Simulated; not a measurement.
A relaxation of cell and atoms of TaNO (C2/m) from a database structure with a PAW code, at the level PBE. The input holds the cell as the database lists it.

```yaml
crystal:
  lattice:
    - [6.5447385721, -1.93117273, 0.0]
    - [6.5447385721, 1.93117273, 0.0]
    - [-2.0426703353, 0.0, 6.4132167187]
  atoms:
    - { symbol: Ta, position: [0.6023019, 0.6023019, 0.20720485] }
    - { symbol: Ta, position: [0.3976981, 0.3976981, 0.79279515] }
    - { symbol: Ta, position: [0.31147997, 0.31147997, 0.19544321] }
    - { symbol: Ta, position: [0.68852003, 0.68852003, 0.80455679] }
    - { symbol: "N", position: [0.7584605, 0.7584605, 0.14753738] }
    - { symbol: "N", position: [0.2415395, 0.2415395, 0.85246262] }
    - { symbol: "N", position: [0.44577911, 0.44577911, 0.13722264] }
    - { symbol: "N", position: [0.55422089, 0.55422089, 0.86277736] }
    - { symbol: O, position: [0.64056016, 0.64056016, 0.50625023] }
    - { symbol: O, position: [0.35943984, 0.35943984, 0.49374977] }
    - { symbol: O, position: [0.86508177, 0.86508177, 0.79013817] }
    - { symbol: O, position: [0.13491823, 0.13491823, 0.20986183] }
kpoints:
  mp_grid: { grid: [6, 6, 4] }
hamiltonian:
  xc: pbe
scf:
  occupations: { method: fermi_dirac, width: 0.02 }
relax:
  f_tol: 0.005
  cell: {}
output:
  write_density: true
  write_potential: true
  elf: true
  volumetric_format: npy
```

The output follows, shortened, with numbered blanks.
```
Pseudopotential: Ta, paw, valence charge 13, recommended cutoff 420 eV (normal)
Pseudopotential: N, paw, valence charge 5, recommended cutoff 420 eV (normal)
Pseudopotential: O, paw, valence charge 6, recommended cutoff 420 eV (normal)
Functional definition: PBE
Crystal: 12 atoms, lattice volume = 162.114 Å³
Basis set: ecut = 420 eV, 3183 PW (Γ)
Bands: 60, of which v1, the nominal top of the filled ones, is band 48 counted from 1 (47 counted from 0)
Symmetry: 4 space group operations
Space group: C2/m (ITA 12)
[1]
relax step 1: F+E_penalty+E_count = -43547.69067463 eV  max|allowed force component| = 1.588e-1 eV/Å  Δτ_max = 0.0000 Å  P = +3.519 GPa  Ω = 162.114 Å³
--- Relaxed structure (9 steps of the walk, 9 accepted, 2 SCFs on fresh bases) ---
[2]
```

Q: Fill in the blanks. They hold the relaxed structure, the count of irreducible k points.

A:
```
[1]
k-points: 47 of 144
[2]
  F+E_penalty+E_count = -43547.71970064 eV   max|allowed force component| = 2.180e-3 eV/Å
  cell:  # Å, volume = 164.5713 Å³
    - [6.580740, -1.942932, 0.002417]
    - [6.580740, 1.942932, 0.002417]
    - [-2.051538, 0.000000, 6.434889]
  atoms:
    - { symbol: Ta, position: [0.602408, 0.602408, 0.207878] }
    - { symbol: Ta, position: [0.397592, 0.397592, 0.792122] }
    - { symbol: Ta, position: [0.311544, 0.311544, 0.193786] }
    - { symbol: Ta, position: [0.688456, 0.688456, 0.806214] }
    - { symbol: N, position: [0.758596, 0.758596, 0.147848] }
    - { symbol: N, position: [0.241404, 0.241404, 0.852152] }
    - { symbol: N, position: [0.445925, 0.445925, 0.137604] }
    - { symbol: N, position: [0.554075, 0.554075, 0.862396] }
    - { symbol: O, position: [0.640377, 0.640377, 0.507083] }
    - { symbol: O, position: [0.359623, 0.359623, 0.492917] }
    - { symbol: O, position: [0.866117, 0.866117, 0.789644] }
    - { symbol: O, position: [0.133883, 0.133883, 0.210356] }
```
Only the leading digits can be foreseen; the rest is this run's record.

In 9 steps the volume changed by +1.5 %; between the first SCF and the last, each on a basis chosen for its cell, the energy fell by 2.4 meV an atom. Final cell: it is monoclinic, C2/m (No. 12); conventional cell a = 13.161 Å, b = 3.886 Å, c = 6.754 Å, β = 107.7°, 13.71 Å³ an atom. Ta has 3 O at 1.93–1.99 Å and 3 N at 1.97–2.22 Å; Ta has 4 N at 1.92–2.21 Å and 2 O at 1.93–2.37 Å; N has 4 Ta at 2.06–2.21 Å; N has 3 Ta at 1.92–2.22 Å; O has 2 Ta at 1.93 Å; O has 3 Ta at 1.99–2.37 Å.

It took 16 s on 1 × NVIDIA H100 80GB HBM3 with 2 threads of AMD EPYC 7R13 Processor (Zen 3), on a shared host; peak host memory 1.2 GiB.

The values are computed, spin-unpolarised, and not measurements.
